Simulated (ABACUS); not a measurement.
**HfS under changes of volume**

One of the cells (17.016 Å³/atom); the others are scaled copies at fixed shape and fractional positions:

```
Hf S
1.0
     3.38520    0.00000    0.00000
    -1.69260    2.93167    0.00000
     0.00000    0.00000    3.42924
Hf S
1 1
Cartesian
  0.0000 0.0000 0.0000
  1.6926 0.9772 1.7146
```

The cell comes from a database or a generator and needn't be the stable form of this composition.

| Quantity | Value |
| --- | --- |
| Program | ABACUS 3.10.1 |
| Functional | PBE |
| Potentials or basis | PseudoDojo NC SR 0.4.1 PBE standard |
| Cutoff | 789 eV |
| Density cutoff | 3157 eV |
| Basis | plane waves |
| k mesh | 9 × 9 × 8 |
| Occupations | fermi-dirac, width 0.05 eV |
| Spin | no spin polarisation |

```tsv
volume (Å³/atom)	energy over the lowest point (meV/atom)	pressure (GPa)
15.995	50.65	13.7
16.336	?	?
16.676	9.94	5.7
17.016	1.52	2.3
17.357	0.00	-0.8
17.697	4.68	-3.6
18.037	14.93	-6.1
```

**Question.** What does the run at 16.336 Å³/atom give?

**Answer.** Energy over the lowest point 26.03 meV/atom; pressure 9.5 GPa.

Worked out: A Birch-Murnaghan fit of order 3 (a polynomial in V^(-2/3)) to the other rows has its minimum at 17.27 Å³/atom with B0 = V·E''(V) = 152 GPa and B' = 4.3 at fixed shape and positions, which overstates the stiffness. It gives 26.00 meV/atom at 16.336 Å³/atom, against the run's 26.03, and -dE/dV = 9.5 GPa, against 9.5.

Energies are extrapolated to zero smearing.

Time and hardware: 7 timed runs behind this (PBE equation of state; inputs of 2 atoms) took 5.4 to 6.7 s of wall time each (median 5.6 s), on 4 MPI ranks of Intel Xeon Platinum 8175M (Skylake/Cascade Lake). Launch command: `OMP_NUM_THREADS=1 mpirun -np 4 abacus > log`. The hosts were shared with other jobs.
